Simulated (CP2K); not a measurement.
LiAg under changes of volume

One of the cells (15.897 Å³/atom); the others are scaled copies at fixed shape and fractional positions:

```
Ag Li
1.0
     3.16800    0.00000    0.00000
     0.00000    3.16800    0.00000
     0.00000    0.00000    3.16800
Ag Li
1 1
Direct
  0.50000 0.50000 0.50000
  0.00000 0.00000 0.00000
```

```yaml
Program: CP2K 2026.2
Functional: PBE
Potentials_or_basis: POTENTIAL_UZH Ag GTH-PBE-q11, Li GTH-PBE-q3; TZVP-MOLOPT-PBE-GTH basis
Density_cutoff: 6123 eV
k_mesh: 8 × 8 × 8
Occupations: fermi-dirac, width 0.05 eV
Spin: no spin polarisation
```

```csv
volume (Å³/atom),energy over the lowest point (meV/atom),pressure (GPa)
14.944,10.79,3.5
15.261,5.05,2.3
15.579,1.52,1.2
15.897,0.00,0.3
16.215,0.25,-0.6
16.533,?,?
16.851,5.29,-2.0
```

Problem. What does the run at 16.533 Å³/atom give?

Solution. Energy over the lowest point 2.07 meV/atom; pressure -1.3 GPa.

Worked out: A Birch-Murnaghan fit of order 3 (a polynomial in V^(-2/3)) to the other rows has its minimum at 16.01 Å³/atom with B0 = V·E''(V) = 43 GPa and B' = 5.0. It gives 2.07 meV/atom at 16.533 Å³/atom, against the run's 2.07, and -dE/dV = -1.3 GPa, against -1.3.

Energies are extrapolated to zero smearing.

Caveats: the basis of atomic orbitals isn't converged, which shifts pressures, moduli and gaps.

Time and hardware: 7 timed runs behind this (PBE single point; inputs of 2 atoms) took 40 to 60 s of wall time each (median 55 s), on one thread of Arm Neoverse V2. Launch command: `OMP_NUM_THREADS=1 cp2k.psmp -i liag_eos.inp -o liag_eos.out`. The hosts were shared with other jobs, which can slow a run.
